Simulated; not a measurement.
# LaCuSeO at fixed geometry

The system is LaCuSeO, a database structure at a slightly changed volume. Wanted, at the geometry given: its forces and stress, its levels, and how its atoms share the electrons.

Computed, not measured: unnamed code, DFT, PBE, no spin polarisation, plane waves, PAW.

**Experimental background.**

“Optimizing accuracy and efficacy in data-driven materials discovery for the solar production of hydrogen”, 2021, arxiv:2102.01154 quotes, for a bulk crystal of LaCuSeO: band gap 2.82 eV.

The results are compared with them further down.

### Step 1. The structure

The structure is tetragonal, space group P4/nmm (No. 129). The conventional cell has a = 4.048 Å, b = 4.048 Å, c = 8.756 Å, α = 90.00°, β = 90.00°, γ = 90.00°. Around Cu (site symmetry -4m2) lie 4 Se at 2.51 Å and 4 Cu at 2.86 Å. La (site symmetry 4mm) has 4 O at 2.37 Å as nearest neighbours. Around Se (site symmetry 4mm) lie 4 Cu at 2.51 Å. O (site symmetry -4m2) is surrounded by 4 La at 2.37 Å.

The coordinates stand in the input below.

Its first density is an earlier solution for the same cell, read from a checkpoint.

### Step 2. Self-consistent run

input.yaml reads:

```yaml
crystal:
  lattice:
    - [4.048049, 0.0, 0.0]
    - [0.0, 4.048049, 0.0]
    - [0.0, 0.0, 8.756248]
  atoms:
    - { symbol: Cu, position: [0.25, 0.75, 0.5] }
    - { symbol: Cu, position: [0.75, 0.25, 0.5] }
    - { symbol: La, position: [0.25, 0.25, 0.1398] }
    - { symbol: La, position: [0.75, 0.75, 0.8602] }
    - { symbol: Se, position: [0.25, 0.25, 0.6698] }
    - { symbol: Se, position: [0.75, 0.75, 0.3302] }
    - { symbol: O, position: [0.25, 0.75, 0.0] }
    - { symbol: O, position: [0.75, 0.25, 0.0] }
  symmetry: { tolerance: 0.0003 }
kpoints:
  mp_grid: { grid: [6, 6, 3], shift: [0, 0, 0] }
  band_path:
    path:
      - [0.0, 0.0, 0.0]
      - [0.0, 0.5, 0.0]
      - [0.5, 0.5, 0.0]
      - [0.0, 0.0, 0.0]
      - [0.0, 0.0, 0.5]
      - [0.0, 0.5, 0.5]
      - [0.5, 0.5, 0.5]
      - [0.0, 0.0, 0.5]
      - [0.0, 0.5, 0.0]
      - [0.0, 0.5, 0.5]
      - [0.5, 0.5, 0.0]
    npoints: 6
magnetization:
  spin_polarized: false
scf:
  occupations: { method: fermi_dirac }
  lower_state_search: "off"
  max_iter: 200
hamiltonian:
  pseudopotentials: { kind: paw }
  xc: pbe
basis:
  ecutwfc: 420
  fft_grid_basis: typed
output:
  forces: true
  stress: true
  eigenvalues: true
  bader: true
  populations: true
  elf: true
  write_potential: true
  volumetric_format: npy
  dos:
    e_range: [-12, 8]
    de: 0.05
    projected: { site_lists: { Cu: [Cu], La: [La], O: [O], Se: [Se] } }
  write_density: true
checkpoint:
  read: saved_state
```

Launch:

```console
dft run input.yaml --threads 1 --pin off --max-ram 2560MiB --backend cpu --events-out ev --progress --plain --runs-dir out
```

The log of the run (excerpt; [...] marks lines left out):

```text
Warning: checkpoint.read: basis.xc_grid differs: saved 1, current 2 (points along each axis for each point of the dense box; where the key is left out runs that use forces, runs that use the stress, dielectric runs by a finite field, finite-displacement phonons, runs of [...]
Warning: RAYON_NUM_THREADS=1 ignored (pool sized by the plan → 1); use --threads N
La: projections on atomic orbitals take those of the free atom [Kr 4d10] 4f0 5s2 5p6 5d1 6s2, of charge +0.00 (hamiltonian.pseudopotentials.projection_atoms); the dataset's partial waves leave at most 1.9e-5 of an orbital's norm unspanned inside its sphere
[...]
Pseudopotentials: kind: paw
Pseudopotential: Cu, paw, valence charge 19, recommended cutoff 420 eV (normal), Cu.paw
Pseudopotential: La, paw, valence charge 11, recommended cutoff 420 eV (normal), La.paw
Pseudopotential: Se, paw, valence charge 16, recommended cutoff 420 eV (normal), Se.paw
Pseudopotential: O, paw, valence charge 6, recommended cutoff 420 eV (normal), O.paw
Functional definition: PBE
[...]
Crystal: 8 atoms, lattice volume = 143.486 Å³
Basis set: ecut = 420 eV, 2781 PW (Γ), exchange–correlation on 60×60×120 points (8 copies of the dense FFT grid, shifted against one another)
Bands: 63, of which v1, the nominal top of the filled ones, is band 52 counted from 1 (51 counted from 0)
Symmetry: 16 space group operations
Space group: P4/nmm (ITA 129), of the structure as read, at distance tolerance 1.6e-3 Å
k-points: 20 of 108
[...]
NSCF: frozen V_eff on 61 k-points
SCF converged after 8 iterations
Free energy (F): -37834.640524 eV
[...]
E sigma→0 (E₀):  -37834.640484 eV
Entropy (-TS):   -0.000081 eV (-0.010 meV/atom)
Fermi energy:    13.021544 eV
[...]
--- Forces (eV/Å), atoms counted from 1 ---
  atom   1  Cu     0.00000000     0.00000000    -0.00000000
  atom   2  Cu     0.00000000     0.00000000    -0.00000000
  atom   3  La     0.00000000     0.00000000     0.29277001
  atom   4  La     0.00000000     0.00000000    -0.29277001
  atom   5  Se     0.00000000     0.00000000     0.00859221
  atom   6  Se     0.00000000     0.00000000    -0.00859221
  atom   7  O      0.00000000     0.00000000     0.00000000
  atom   8  O      0.00000000     0.00000000     0.00000000
[...]
--- Stress (GPa, compression-positive) ---
        2.414048       0.000000       0.000000
        0.000000       2.414048       0.000000
        0.000000       0.000000       2.246994
  P = ⅓ Tr σ = 2.3584 GPa (23.584 kbar)
--- Band table (eV; the first three rows and the last of 20) ---
[...]
--- Löwdin populations: 8 sites ---
  site symbol       q [e]
     0     Cu     18.4495
     1     Cu     18.4495
     2     La     10.3006
     3     La     10.3006
     4     Se     16.5681
     5     Se     16.5681
     6      O      6.4864
     7      O      6.4864
  spilling = 0.003757 (of n_electrons = 104.000000)
--- Bader charges: 8 sites ---
  site symbol  charge [e]  shift [e]
     0     Cu      0.2873     0.0032
     1     Cu      0.2873     0.0032
     2     La      1.9510     0.0004
     3     La      1.9510     0.0004
     4     Se     -0.9436     0.0032
     5     Se     -0.9436     0.0032
     6      O     -1.2948     0.0004
     7      O     -1.2948     0.0004
  estimated error of the sums over rays = 3.3e-4 e
```

Run time: 77 s. Hardware: 1 thread of an x86-64 CPU, shared host; peak memory 0.69 GiB.

### Step 3. Forces on the atoms, stress on the cell

Sizes of the largest forces and where they point against the nearest neighbour:

```csv
atom,force (eV/Å),nearest,distance (Å),direction
La3,0.293,O7,2.37,(others are as near)
La4,0.293,O7,2.37,(others are as near)
```

Diagonalising the stress gives 2.25, 2.41, 2.41 GPa, so P = 2.36 GPa (positive in compression).

### Step 4. The band path (bands.tsv)

From bands.tsv, levels at the corners of the path, in eV from the valence-band top on the mesh:

```csv
point,band 50,band 51,band 52,band 53,band 54,band 55
Γ,-0.56,0.00,0.00,1.54,1.60,2.12
X,-0.89,-0.72,-0.72,2.07,2.07,2.40
M,-1.92,-1.23,-1.23,2.36,2.36,2.67
Γ,-0.56,0.00,0.00,1.54,1.60,2.12
Z,-1.04,-0.12,-0.12,1.60,1.99,2.18
R,-0.80,-0.67,-0.67,2.09,2.09,2.44
A,-1.92,-1.23,-1.23,2.54,2.54,2.80
Z,-1.04,-0.12,-0.12,1.60,1.99,2.18
X,-0.89,-0.72,-0.72,2.07,2.07,2.40
R,-0.80,-0.67,-0.67,2.09,2.09,2.44
M,-1.92,-1.23,-1.23,2.36,2.36,2.67
```

The same bands between the corners:

```
distance (1/Å)  band 52  band 53
          0.00     0.00     1.54
          0.26    -0.11     1.89
          0.52    -0.39     2.06
          0.78    -0.72     2.07
          1.03    -0.79     2.11
          1.29    -1.09     2.16
          1.55    -1.23     2.36
          1.92    -0.90     2.15
          2.28    -0.54     2.36
          2.65     0.00     1.54
          2.77    -0.03     1.55
          2.89    -0.09     1.58
          3.01    -0.12     1.60
          3.27    -0.24     1.97
          3.53    -0.47     2.09
          3.78    -0.67     2.09
          4.04    -0.78     2.29
          4.30    -1.12     2.44
          4.56    -1.23     2.54
          4.93    -0.91     2.32
          5.29    -0.33     2.33
          5.66    -0.12     1.60
          5.94    -0.20     1.94
          6.23    -0.41     2.06
          6.51    -0.72     2.07
          6.63    -0.71     2.07
          6.75    -0.69     2.08
          6.87    -0.67     2.09
          7.16    -0.78     2.25
          7.44    -1.10     2.23
          7.73    -1.23     2.36
```

### Step 5. Total and projected density of states

States per cell by energy window, from dos.tsv and pdos.tsv (tetrahedra; eV from the Fermi level):

```csv
from,to,total,Cu d,La d,La f,O p,Se p
-7.0,-6.0,2.88,0.24,0.22,0.01,0.13,1.49
-6.0,-5.0,4.61,0.46,0.70,0.04,1.49,1.45
-5.0,-4.0,11.88,2.28,1.22,0.20,4.13,3.49
-4.0,-3.0,9.75,5.32,0.26,0.21,3.14,0.49
-3.0,-2.0,8.42,7.56,0.08,0.03,0.10,0.48
-2.0,-1.0,6.29,3.63,0.21,0.09,0.14,1.98
-1.0,0.0,0.17,0.07,0.00,0.00,0.00,0.09
0.0,1.0,0.04,0.00,0.01,0.01,0.00,0.00
1.0,2.0,7.07,0.13,1.84,3.19,0.13,0.27
```

On the mesh the valence top lies at -0.80 eV and the conduction bottom at 0.74 eV on this scale. The bands computed are complete only to about 2.3 eV above the Fermi level.

### Step 6. Atomic charges

Gathered by element (positive charge: electrons given up): Löwdin charges also hold the electrons that the projection spills.

```csv
element,atoms,Bader charge (e),Bader volume (Å³),Löwdin charge (e)
Cu,2,+0.29,14.1,+0.55
La,2,+1.95,19.4,+0.70
Se,2,-0.94,25.6,-0.57
O,2,-1.29,12.8,-0.49
```

The Löwdin projection spills 0.4 % of the electrons and depends on the orbitals chosen; where it disagrees with Bader's partition, neither is an observable.

### Step 7. Maps of the fields

Maps in the plane spanned by a and b at height 0.500 along c (axes of the input's cell), one cell: a runs left to right (12 points from zero), b bottom to top (12 points), 90° apart. Near the nuclei they are pseudo-fields.

Valence density. Values in e/Å³, 12 rows by 12 columns:
```
 0.20  0.41  1.37  2.36  1.37  0.41  0.20  0.16  0.17  0.17  0.17  0.16
 0.28  1.37  9.69 24.10  9.69  1.37  0.28  0.17  0.15  0.15  0.15  0.17
 0.33  2.36 24.10 70.30 24.10  2.36  0.33  0.17  0.15  0.15  0.15  0.17
 0.28  1.37  9.69 24.10  9.69  1.37  0.28  0.17  0.15  0.15  0.15  0.17
 0.20  0.41  1.37  2.36  1.37  0.41  0.20  0.16  0.17  0.17  0.17  0.16
 0.17  0.20  0.28  0.33  0.28  0.20  0.17  0.20  0.28  0.33  0.28  0.20
 0.20  0.16  0.17  0.17  0.17  0.16  0.20  0.41  1.37  2.36  1.37  0.41
 0.28  0.17  0.15  0.15  0.15  0.17  0.28  1.37  9.69 24.10  9.69  1.37
 0.33  0.17  0.15  0.15  0.15  0.17  0.33  2.36 24.10 70.30 24.10  2.36
 0.28  0.17  0.15  0.15  0.15  0.17  0.28  1.37  9.69 24.10  9.69  1.37
 0.20  0.16  0.17  0.17  0.17  0.16  0.20  0.41  1.37  2.36  1.37  0.41
 0.17  0.20  0.28  0.33  0.28  0.20  0.17  0.20  0.28  0.33  0.28  0.20
```

ELF. Values, 12 rows by 12 columns:
```
0.15 0.15 0.19 0.22 0.19 0.15 0.15 0.20 0.21 0.21 0.21 0.20
0.14 0.19 0.39 0.65 0.39 0.19 0.14 0.21 0.28 0.31 0.28 0.21
0.14 0.22 0.65 0.93 0.65 0.22 0.14 0.21 0.31 0.34 0.31 0.21
0.14 0.19 0.39 0.65 0.39 0.19 0.14 0.21 0.28 0.31 0.28 0.21
0.15 0.15 0.19 0.22 0.19 0.15 0.15 0.20 0.21 0.21 0.21 0.20
0.17 0.15 0.14 0.14 0.14 0.15 0.17 0.15 0.14 0.14 0.14 0.15
0.15 0.20 0.21 0.21 0.21 0.20 0.15 0.15 0.19 0.22 0.19 0.15
0.14 0.21 0.28 0.31 0.28 0.21 0.14 0.19 0.39 0.65 0.39 0.19
0.14 0.21 0.31 0.34 0.31 0.21 0.14 0.22 0.65 0.93 0.65 0.22
0.14 0.21 0.28 0.31 0.28 0.21 0.14 0.19 0.39 0.65 0.39 0.19
0.15 0.20 0.21 0.21 0.21 0.20 0.15 0.15 0.19 0.22 0.19 0.15
0.17 0.15 0.14 0.14 0.14 0.15 0.17 0.15 0.14 0.14 0.14 0.15
```

Atoms within 0.2 Å of the plane, in fractions of a and b: Cu at (0.25, 0.75), Cu at (0.75, 0.25).

At the density minimum on some short contacts:

```csv
contact,length (Å),minimum at (fraction),density (e/Å³),ELF
La3–O7,2.365,0.55,0.463,0.23
Cu1–Se5,2.511,0.45,0.366,0.23
Cu1–Cu2,2.862,0.50,0.170,0.17
```

### Step 8. Outcome

| quantity | value |
| --- | --- |
| largest force | 0.293 eV/Å on La |
| pressure | 2.4 GPa |
| formation energy (elements from separate runs) | -2.00 eV/atom |
| gap (mesh and path) | 1.54 eV, direct |
| Bader charges | Cu +0.29, La +1.95, Se -0.94, O -1.29 e |

What this shows: The levels show a gap of 1.54 eV, direct at the points sampled; within 0.7 eV of the edges the states project mainly on Cu d (46 %) and Se p (42 %) below and La d (34 %) and La f (28 %) above. Gaps from semilocal functionals tend to lie below the measured ones. By Bader's partition La gives up most (+1.95 e) and O takes most (-1.29 e). Against the elements' reference phases (Cu fcc, La dhcp, Se trigonal (grey) selenium, O2 molecule; separate runs with the same functional) the formation energy is -2.00 eV per atom, so it holds against falling apart into elements. La feels the largest force, 0.29 eV/Å, so the positions are not relaxed.

Measured gap of LaCuSeO: 2.82 eV (quoted in “Optimizing accuracy and efficacy in data-driven materials discovery for the solar production of hydrogen”, 2021, arxiv:2102.01154). This calculation gives 1.54 eV (-45.4 %). The calculation is for zero temperature, without spin-orbit coupling, at a pressure of 2.4 GPa, and reads a Kohn-Sham gap on the points sampled.
